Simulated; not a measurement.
Cell and atoms are relaxed with the symmetry kept. Start:

```
Bi Se
1.0
     0.00000    3.08006    3.08006
     3.08006    0.00000    3.08006
     3.08006    3.08006    0.00000
Bi Se
1 1
Direct
  0.00000 0.00000 0.00000
  0.50000 0.50000 0.50000
```

These are results of DFT PBE+D3(BJ), scalar-relativistic, plane waves, PAW, not measurements.

Cutoff 420 eV; k points 12×12×12 on the computed 2-atom cell (Γ-centred); Gaussian smearing, width 0.10 eV; no spin polarisation.

Question: What does it relax to?

Answer: The volume falls by 1.16 Å³/atom to 28.06 Å³/atom, and the energy falls by 8.6 meV/atom. Final structure:
```
CELL_PARAMETERS angstrom
0.00000 3.03867 3.03867
3.03867 0.00000 3.03867
3.03867 3.03867 0.00000
ATOMIC_POSITIONS crystal
Bi 0.00000 0.00000 0.00000
Se 0.50000 0.50000 0.50000
```

Spin–orbit coupling is left out, which can shift energies with elements as heavy as these. Spin polarisation was left out, and a magnetic state may lie lower.

Cost: 1 run of about 0.18 core-minutes, on Intel Xeon 6975P-C (Granite Rapids) (shared hosts).